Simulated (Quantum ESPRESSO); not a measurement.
# Cu2O (Cuprite) (Pn-3m) in Quantum ESPRESSO: a series of runs

Runs on Cu2O (Cuprite). Level: LDA+U. Tasks: single point.

All numbers are computed with Quantum ESPRESSO 7.5; they aren't measurements. Logs are shortened: lines on timing, memory, paths and dates and some standing lists are left out, and cuts for length are marked.

**Experimental background.**

“Importance of surface oxygen vacancies for ultrafast hot carrier relaxation and transport in Cu2O”, 2021, arxiv:2103.03167 quotes, for a bulk crystal of Cu2O: band gap 2.17 eV (direct).

The runs below are set against these values where they give the same quantity.

### Step 1. The crystal as given

Symmetry: Pn-3m, No. 224, cubic system. Conventional cell: a = 4.260 Å, b = 4.260 Å, c = 4.260 Å, α = 90.00°, β = 90.00°, γ = 90.00°. Around Cu (site symmetry -3m) lie 2 O at 1.84 Å. Around O (site symmetry -43m) lie 4 Cu at 1.84 Å.

### Step 2. Single point, LDA+U

File pw.in:

```
&CONTROL
  calculation = 'scf'
  prefix = 'pwscf'
  outdir = './tmp'
  pseudo_dir = './pseudo'
  tprnfor = .true.
  tstress = .true.
  disk_io = 'low'
/
&SYSTEM
  ibrav = 0
  nat = 6
  ntyp = 2
  ecutwfc = 55
  ecutrho = 440
  nbnd = 41
  input_dft = 'pz'
  occupations = 'smearing'
  smearing = 'fd'
  degauss = 0.00367493
/
&ELECTRONS
  conv_thr = 1.2d-09
  electron_maxstep = 120
  mixing_beta = 0.3
/
ATOMIC_SPECIES
Cu    63.5460 Cu.paw.z_11.ld1.psl.v1.0.0-low.upf
O     15.9990 O.pbe-n-kjpaw_psl.0.1.UPF
CELL_PARAMETERS bohr
   8.0502332909    0.0000000000    0.0000000000
   0.0000000000    8.0502332909    0.0000000000
   0.0000000000    0.0000000000    8.0502332909
ATOMIC_POSITIONS bohr
Cu     6.0376749682    2.0125583227    6.0376749682
Cu     6.0376749682    6.0376749682    2.0125583227
Cu     2.0125583227    6.0376749682    6.0376749682
Cu     2.0125583227    2.0125583227    2.0125583227
O      4.0251166455    4.0251166455    4.0251166455
O      0.0000000000    0.0000000000    0.0000000000
K_POINTS automatic
6 6 6 0 0 0
HUBBARD {ortho-atomic}
U Cu-3d 3.0
```

File pp_density.in:

```
&INPUTPP
  prefix = 'pwscf'
  outdir = './tmp'
  filplot = 'density.dat'
  plot_num = 0
/
&PLOT
  nfile = 1
  filepp(1) = 'density.dat'
  iflag = 3
  output_format = 6
  fileout = 'density.cube'
/
```

File pp_potential.in:

```
&INPUTPP
  prefix = 'pwscf'
  outdir = './tmp'
  filplot = 'potential.dat'
  plot_num = 11
/
&PLOT
  nfile = 1
  filepp(1) = 'potential.dat'
  iflag = 3
  output_format = 6
  fileout = 'potential.cube'
/
```

Potentials or basis: SSSP 1.3 efficiency PBE.

On the command line:

```console
$ OMP_NUM_THREADS=1 pw.x -in pw.in > pw.out
$ OMP_NUM_THREADS=1 pp.x -in pp_density.in > pp_density.out
$ OMP_NUM_THREADS=1 pp.x -in pp_potential.in > pp_potential.out
```

pw.out:

```text
This program is part of the open-source Quantum ESPRESSO suite
     for quantum simulation of materials; please cite
         "P. Giannozzi et al., J. Phys.:Condens. Matter 21 395502 (2009);
         "P. Giannozzi et al., J. Phys.:Condens. Matter 29 465901 (2017);
         "P. Giannozzi et al., J. Chem. Phys. 152 154105 (2020);
     in publications or presentations arising from this work. More details at

     file Cu.paw.z_11.ld1.psl.v1.0.0-low.upf: wavefunction(s)  4S 3D renormalized
     file O.pbe-n-kjpaw_psl.0.1.UPF: wavefunction(s)  2P renormalized

     IMPORTANT: XC functional enforced from input :
     Exchange-correlation= PZ
                           (   1   1   0   0   0   0   0)
     Any further DFT definition will be discarded
     Please, verify this is what you really want

     Message from routine setup:
     using ibrav=0 with symmetry is DISCOURAGED, use correct ibrav instead

     G-vector sticks info
     --------------------
     sticks:   dense  smooth     PW     G-vecs:    dense   smooth      PW
     Sum        2253    1129    341                81217    28671    4697

     Using Slab Decomposition

     bravais-lattice index     =            0
     lattice parameter (alat)  =       8.0502  a.u.
     unit-cell volume          =     521.7055 (a.u.)^3
     number of atoms/cell      =            6
     number of atomic types    =            2
     number of electrons       =        56.00
     number of Kohn-Sham states=           41
     kinetic-energy cutoff     =      55.0000  Ry
     charge density cutoff     =     440.0000  Ry
     scf convergence threshold =      1.2E-09
     mixing beta               =       0.3000
     number of iterations used =            8  plain     mixing
     Exchange-correlation= PZ
                           (   1   1   0   0   0   0   0)
     Hubbard projectors: ortho-atomic
     Hubbard parameters of DFT+U (Dudarev formulation) in eV:
     U(Cu-3d) =  3.0000

     Internal variables: lda_plus_u =T, lda_plus_u_kind = 0

     Internal variables: orbital_resolved =F, hub_pot_fix =F, apply_U = F

     celldm(1)=   8.050233  celldm(2)=   0.000000  celldm(3)=   0.000000
     celldm(4)=   0.000000  celldm(5)=   0.000000  celldm(6)=   0.000000

     crystal axes: (cart. coord. in units of alat)
               a(1) = (   1.000000   0.000000   0.000000 )
               a(2) = (   0.000000   1.000000   0.000000 )
               a(3) = (   0.000000   0.000000   1.000000 )

     reciprocal axes: (cart. coord. in units 2 pi/alat)
               b(1) = (  1.000000  0.000000  0.000000 )
               b(2) = (  0.000000  1.000000  0.000000 )
               b(3) = (  0.000000  0.000000  1.000000 )

     PseudoPot. # 1 for Cu read from file:
     Cu.paw.z_11.ld1.psl.v1.0.0-low.upf
     Pseudo is Projector augmented-wave + core cor, Zval = 11.0
     Generated using &quot;atomic&quot; code by A. Dal Corso  v.6.3MaX
     Shape of augmentation charge: PSQ
     Using radial grid of 1199 points,  6 beta functions with:
                l(1) =   0
                l(2) =   0
                l(3) =   1
                l(4) =   1
                l(5) =   2
                l(6) =   2
     Q(r) pseudized with 0 coefficients

     PseudoPot. # 2 for O  read from file:
     O.pbe-n-kjpaw_psl.0.1.UPF
     Pseudo is Projector augmented-wave + core cor, Zval =  6.0
     Generated using "atomic" code by A. Dal Corso  v.5.0.99 svn rev. 10869
     Shape of augmentation charge: BESSEL
     Using radial grid of 1095 points,  4 beta functions with:
                l(1) =   0
                l(2) =   0
                l(3) =   1
                l(4) =   1
     Q(r) pseudized with 0 coefficients

     atomic species   valence    mass     pseudopotential
     Cu               11.00    63.54600     Cu( 1.00)
     O                 6.00    15.99900     O ( 1.00)

     48 Sym. Ops., with inversion, found (24 have fractional translation)

   Cartesian axes

     site n.     atom                  positions (alat units)
         1        Cu     tau(   1) = (   0.7500000   0.2500000   0.7500000  )
         2        Cu     tau(   2) = (   0.7500000   0.7500000   0.2500000  )
         3        Cu     tau(   3) = (   0.2500000   0.7500000   0.7500000  )
         4        Cu     tau(   4) = (   0.2500000   0.2500000   0.2500000  )
         5        O      tau(   5) = (   0.5000000   0.5000000   0.5000000  )
         6        O      tau(   6) = (   0.0000000   0.0000000   0.0000000  )

     number of k points=    20  Fermi-Dirac smearing, width (Ry)=  0.0037
                       cart. coord. in units 2pi/alat
        k(    1) = (   0.0000000   0.0000000   0.0000000), wk =   0.0092593
        k(    2) = (   0.0000000   0.0000000   0.1666667), wk =   0.0555556
        k(    3) = (   0.0000000   0.0000000   0.3333333), wk =   0.0555556
        k(    4) = (   0.0000000   0.0000000  -0.5000000), wk =   0.0277778
        k(    5) = (   0.0000000   0.1666667   0.1666667), wk =   0.1111111
        k(    6) = (   0.0000000   0.1666667   0.3333333), wk =   0.2222222
[... 12 lines left out ...]
        k(   19) = (   0.3333333  -0.5000000  -0.5000000), wk =   0.0555556
        k(   20) = (  -0.5000000  -0.5000000  -0.5000000), wk =   0.0092593

     Dense  grid:    81217 G-vectors     FFT dimensions: (  54,  54,  54)

     Smooth grid:    28671 G-vectors     FFT dimensions: (  40,  40,  40)

     Initial potential from superposition of free atoms

     starting charge      55.9991, renormalised to      56.0000

     STARTING HUBBARD OCCUPATIONS:

     =================== HUBBARD OCCUPATIONS ===================
     ------------------------ ATOM    1 ------------------------
     Tr[ns(  1)] =   9.50000
     eigenvalues:
       0.950  0.950  0.950  0.950  0.950
     eigenvectors (columns):
       1.000  0.000  0.000  0.000  0.000
       0.000  1.000  0.000  0.000  0.000
       0.000  0.000  1.000  0.000  0.000
       0.000  0.000  0.000  1.000  0.000
       0.000  0.000  0.000  0.000  1.000
     occupation matrix ns (before diag.):
       0.950  0.000  0.000  0.000  0.000
       0.000  0.950  0.000  0.000  0.000
       0.000  0.000  0.950  0.000  0.000
       0.000  0.000  0.000  0.950  0.000
       0.000  0.000  0.000  0.000  0.950
     ------------------------ ATOM    2 ------------------------
     Tr[ns(  2)] =   9.50000
     eigenvalues:
       0.950  0.950  0.950  0.950  0.950
[... 29 lines left out ...]
     Tr[ns(  4)] =   9.50000
     eigenvalues:
       0.950  0.950  0.950  0.950  0.950
     eigenvectors (columns):
       1.000  0.000  0.000  0.000  0.000
       0.000  1.000  0.000  0.000  0.000
       0.000  0.000  1.000  0.000  0.000
       0.000  0.000  0.000  1.000  0.000
       0.000  0.000  0.000  0.000  1.000
     occupation matrix ns (before diag.):
       0.950  0.000  0.000  0.000  0.000
       0.000  0.950  0.000  0.000  0.000
       0.000  0.000  0.950  0.000  0.000
       0.000  0.000  0.000  0.950  0.000
       0.000  0.000  0.000  0.000  0.950

     Number of occupied Hubbard levels =   38.0000

     Atomic wfc used for Hubbard projectors are orthogonalized

     Starting wfcs are   44 randomized atomic wfcs

     Self-consistent Calculation

     iteration #  1     ecut=    55.00 Ry     beta= 0.30
     Davidson diagonalization with overlap
     ethr =  1.00E-02,  avg # of iterations =  3.9

     =================== HUBBARD OCCUPATIONS ===================
     ------------------------ ATOM    1 ------------------------
     Tr[ns(  1)] =   9.60930
     eigenvalues:
       0.850  0.983  0.983  0.994  0.994
     eigenvectors (columns):
       0.000 -0.486  0.052 -0.165  0.857
      -0.577 -0.419 -0.576  0.377 -0.131
       0.577  0.289 -0.651  0.302  0.261
      -0.000 -0.052 -0.486 -0.857 -0.165
      -0.577  0.708 -0.075 -0.075  0.392
     occupation matrix ns (before diag.):
       0.991 -0.002  0.002  0.000  0.004
      -0.002  0.941  0.045 -0.003 -0.045
       0.002  0.045  0.941 -0.003  0.045
       0.000 -0.003 -0.003  0.991 -0.000
       0.004 -0.045  0.045 -0.000  0.941
[... 33 lines left out ...]
     Tr[ns(  4)] =   9.60930
     eigenvalues:
       0.850  0.983  0.983  0.994  0.994
     eigenvectors (columns):
       0.000  0.228  0.432  0.590 -0.643
       0.577  0.712  0.027  0.120  0.381
       0.577 -0.379  0.603 -0.389 -0.087
      -0.000  0.432 -0.228 -0.643 -0.590
      -0.577  0.333  0.630 -0.270  0.294
     occupation matrix ns (before diag.):
       0.991 -0.002 -0.002  0.000 -0.004
      -0.002  0.941 -0.045 -0.003  0.045
      -0.002 -0.045  0.941  0.003  0.045
       0.000 -0.003  0.003  0.991 -0.000
      -0.004  0.045  0.045 -0.000  0.941

     Number of occupied Hubbard levels =   38.4372

     Threshold (ethr) on eigenvalues was too large:
     Diagonalizing with lowered threshold

     Davidson diagonalization with overlap
     ethr =  9.43E-04,  avg # of iterations =  1.0

     total energy              =    -913.08225057 Ry
     estimated scf accuracy    <       0.52496979 Ry

     iteration #  2     ecut=    55.00 Ry     beta= 0.30
     Davidson diagonalization with overlap
     ethr =  9.37E-04,  avg # of iterations =  2.1
[... 50 lines left out ...]
     total energy              =    -913.18549160 Ry
     estimated scf accuracy    <       0.00000002 Ry

     iteration # 10     ecut=    55.00 Ry     beta= 0.30
     Davidson diagonalization with overlap
     ethr =  3.37E-11,  avg # of iterations =  2.0

     End of self-consistent calculation

     =================== HUBBARD OCCUPATIONS ===================
     ------------------------ ATOM    1 ------------------------
     Tr[ns(  1)] =   9.63002
     eigenvalues:
       0.856  0.986  0.986  0.994  0.994
     eigenvectors (columns):
      -0.000 -0.492  0.039 -0.187  0.850
       0.577 -0.403 -0.585  0.384 -0.122
      -0.577  0.305 -0.641  0.297  0.272
       0.000 -0.039 -0.492 -0.850 -0.187
       0.577  0.708 -0.056 -0.087  0.393
     occupation matrix ns (before diag.):
       0.992 -0.002  0.002  0.000  0.003
      -0.002  0.944  0.044 -0.003 -0.044
       0.002  0.044  0.944 -0.003  0.044
       0.000 -0.003 -0.003  0.992 -0.000
       0.003 -0.044  0.044 -0.000  0.944
     ------------------------ ATOM    2 ------------------------
     Tr[ns(  2)] =   9.63002
     eigenvalues:
       0.856  0.986  0.986  0.994  0.994
[... 211 lines left out ...]
   -11.7031 -11.2020   0.5320   0.5320   0.7028   2.1895   2.2546   2.2546
     3.9890   4.0189   4.0189   4.4738   4.5052   4.6631   4.6631   4.7008
     5.0637   5.0637   5.0901   5.1997   5.3271   5.3314   5.3344   5.3344
     6.5900   6.6625   6.6625   6.8869  10.0734  10.8923  10.8923  12.0677
    12.9813  12.9813  16.0072  16.3908  21.1097  21.1097  21.5389  21.7280
    22.5511

          k =-0.5000-0.5000-0.5000 (  3544 PWs)   bands (ev):

   -11.7372 -11.1557   0.5496   0.5496   0.5496   2.3057   2.3057   2.3057
     3.9425   3.9425   3.9425   4.4234   4.4234   4.6601   4.6601   4.6601
     5.0898   5.0898   5.0898   5.2509   5.2509   5.2509   5.3722   5.3722
     6.5122   6.8914   6.8914   6.8914  10.4684  10.4684  10.4684  12.8590
    12.8590  12.8590  15.1082  15.7130  21.8407  21.8407  22.9756  22.9756
    22.9756

     the Fermi energy is     7.9901 ev

!    total energy              =    -913.18549160 Ry
     total all-electron energy =    -13518.398341 Ry
     estimated scf accuracy    <          1.1E-09 Ry
     smearing contrib. (-TS)   =      -0.00000093 Ry
     internal energy E=F+TS    =    -913.18549067 Ry

     The total energy is F=E-TS. E is the sum of the following terms:
     one-electron contribution =    -197.06591798 Ry
     hartree contribution      =     167.60602916 Ry
     xc contribution           =    -190.54680173 Ry
     ewald contribution        =    -334.50075930 Ry
     Hubbard energy            =       0.14438334 Ry
     one-center paw contrib.   =    -358.82242416 Ry

     convergence has been achieved in  10 iterations

     Forces acting on atoms (cartesian axes, Ry/au):

     atom    1 type  1   force =     0.00000000    0.00000000    0.00000000
     atom    2 type  1   force =    -0.00000000    0.00000000    0.00000000
     atom    3 type  1   force =    -0.00000000   -0.00000000    0.00000000
     atom    4 type  1   force =     0.00000000   -0.00000000   -0.00000000
     atom    5 type  2   force =     0.00000000    0.00000000    0.00000000
     atom    6 type  2   force =     0.00000000    0.00000000    0.00000000

     Total force =     0.000000     Total SCF correction =     0.000000

     Computing stress (Cartesian axis) and pressure

          total   stress  (Ry/bohr**3)                   (kbar)     P=      -55.01
  -0.00037395   0.00000000   0.00000000          -55.01        0.00        0.00
   0.00000000  -0.00037395   0.00000000            0.00      -55.01        0.00
   0.00000000   0.00000000  -0.00037395            0.00        0.00      -55.01

=------------------------------------------------------------------------------=
   JOB DONE.
=------------------------------------------------------------------------------=
```

Run time: 87 s. Hardware: 1 thread of Arm Neoverse V1, shared host; peak memory 0.39 GiB.

Results:

| Property | Result |
| --- | --- |
| Free energy | -12424.5216 eV |
| Pressure | -5.5 GPa |
| Band gap on the k mesh | 0.75 eV, direct |

Levels at points of the mesh, in eV from the valence-band top:
| k point | band 25 | band 26 | band 27 | band 28 | band 29 | band 30 | band 31 | band 32 |
| --- | --- | --- | --- | --- | --- | --- | --- | --- |
| (0.00, 0.00, 0.00) | -2.14 | 0.00 | 0.00 | 0.00 | 0.75 | 1.68 | 1.68 | 8.36 |
| (0.00, 0.00, -0.50) | -1.47 | -1.47 | -0.38 | -0.38 | 2.60 | 2.60 | 4.67 | 4.67 |
| (0.00, -0.50, -0.50) | -1.49 | -1.49 | -0.67 | -0.67 | 2.27 | 2.27 | 4.23 | 4.23 |
| (-0.50, -0.50, -0.50) | -1.05 | -0.68 | -0.68 | -0.68 | 2.90 | 2.90 | 2.90 | 5.29 |

Eigenvalues of the final occupation matrices:
```csv
site,spin,trace,eigenvalues
Cu 1 3d,each,4.82,0.86 0.99 0.99 0.99 0.99
Cu 2 3d,each,4.82,0.86 0.99 0.99 0.99 0.99
Cu 3 3d,each,4.82,0.86 0.99 0.99 0.99 0.99
Cu 4 3d,each,4.82,0.86 0.99 0.99 0.99 0.99
```

Caveat: the potentials were made for another functional, which shifts forces and pressure.

### Step 3. Single point, LDA+U

pw.in, as its differences from that of step 2:

```diff
@@ -7,3 +7,3 @@
   tstress = .true.
-  disk_io = 'low'
+  disk_io = 'nowf'
 /
@@ -43,2 +43,2 @@
 HUBBARD {ortho-atomic}
-U Cu-3d 3.0
+U Cu-3d 4.0
```

Potentials or basis: SSSP 1.3 efficiency PBE.

On the command line:

```console
$ OMP_NUM_THREADS=1 pw.x -in pw.in > pw.out
```

It took 90 s on 1 thread of Arm Neoverse V1, shared host; peak memory 0.39 GiB.

Results (log left out):

```
Free energy            : -12423.8813 eV
Pressure               : -4.6 GPa
Band gap on the k mesh : 0.81 eV, direct
```

Levels at points of the mesh, in eV from the valence-band top:
```tsv
k point	band 26	band 27	band 28	band 29	band 30	band 31
(0.00, 0.00, 0.00)	0.00	0.00	0.00	0.81	1.85	1.85
(0.00, 0.00, -0.50)	-1.54	-0.38	-0.38	2.71	2.71	4.83
(0.00, -0.50, -0.50)	-1.57	-0.67	-0.67	2.41	2.41	4.37
(-0.50, -0.50, -0.50)	-0.70	-0.70	-0.70	3.06	3.06	3.06
```

Eigenvalues of the final occupation matrices:
| site | spin | trace | eigenvalues |
| --- | --- | --- | --- |
| Cu 1 3d | each | 4.82 | 0.86 0.99 0.99 0.99 0.99 |
| Cu 2 3d | each | 4.82 | 0.86 0.99 0.99 0.99 0.99 |
| Cu 3 3d | each | 4.82 | 0.86 0.99 0.99 0.99 0.99 |
| Cu 4 3d | each | 4.82 | 0.86 0.99 0.99 0.99 0.99 |

Caveat: the potentials were made for another functional, which shifts forces and pressure.

### Step 4. Single point, LDA+U

pw.in, as its differences from that of step 3:

```diff
@@ -43,2 +43,2 @@
 HUBBARD {ortho-atomic}
-U Cu-3d 4.0
+U Cu-3d 5.0
```

On the command line:

```console
$ OMP_NUM_THREADS=1 pw.x -in pw.in > pw.out
```

Wall time 90 s (1 thread of Arm Neoverse V1, shared host); peak memory 0.39 GiB.

It converged, with:

| Quantity | Value |
| --- | --- |
| Free energy | -12423.2696 eV |
| Pressure | -3.6 GPa |
| Band gap on the k mesh | 0.87 eV, direct |

Levels at points of the mesh, in eV from the valence-band top:
```csv
k point,band 26,band 27,band 28,band 29,band 30,band 31
"(0.00, 0.00, 0.00)",0.00,0.00,0.00,0.87,2.01,2.01
"(0.00, 0.00, -0.50)",-1.59,-0.38,-0.38,2.82,2.82,4.99
"(0.00, -0.50, -0.50)",-1.62,-0.68,-0.68,2.54,2.54,4.50
"(-0.50, -0.50, -0.50)",-0.72,-0.72,-0.72,3.23,3.23,3.23
```

Eigenvalues of the final occupation matrices:
| site | spin | trace | eigenvalues |
| --- | --- | --- | --- |
| Cu 1 3d | each | 4.83 | 0.87 0.99 0.99 0.99 0.99 |
| Cu 2 3d | each | 4.83 | 0.87 0.99 0.99 0.99 0.99 |
| Cu 3 3d | each | 4.83 | 0.87 0.99 0.99 0.99 0.99 |
| Cu 4 3d | each | 4.83 | 0.87 0.99 0.99 0.99 0.99 |

Caveat: the potentials were made for another functional, which shifts forces and pressure.

### Step 5. Single point, LDA+U

pw.in, as its differences from that of step 4:

```diff
@@ -43,2 +43,2 @@
 HUBBARD {ortho-atomic}
-U Cu-3d 5.0
+U Cu-3d 6.0
```

On the command line:

```console
$ OMP_NUM_THREADS=1 pw.x -in pw.in > pw.out
```

Wall time 90 s (1 thread of Arm Neoverse V1, shared host); peak memory 0.39 GiB.

It converged, with:

| Quantity | Value |
| --- | --- |
| Free energy | -12422.6859 eV |
| Pressure | -2.6 GPa |
| Band gap on the k mesh | 0.93 eV, direct |

Levels at points of the mesh, in eV from the valence-band top:
```tsv
k point	band 26	band 27	band 28	band 29	band 30	band 31
(0.00, 0.00, 0.00)	0.00	0.00	0.00	0.93	2.18	2.18
(0.00, 0.00, -0.50)	-1.63	-0.38	-0.38	2.93	2.93	5.15
(0.00, -0.50, -0.50)	-1.66	-0.68	-0.68	2.68	2.68	4.63
(-0.50, -0.50, -0.50)	-0.74	-0.74	-0.74	3.39	3.39	3.39
```

Eigenvalues of the final occupation matrices:
```tsv
site	spin	trace	eigenvalues
Cu 1 3d	each	4.84	0.88 0.99 0.99 0.99 0.99
Cu 2 3d	each	4.84	0.88 0.99 0.99 0.99 0.99
Cu 3 3d	each	4.84	0.88 0.99 0.99 0.99 0.99
Cu 4 3d	each	4.84	0.88 0.99 0.99 0.99 0.99
```

Caveat: the potentials were made for another functional, which shifts forces and pressure.

[end of part 1 of 2]
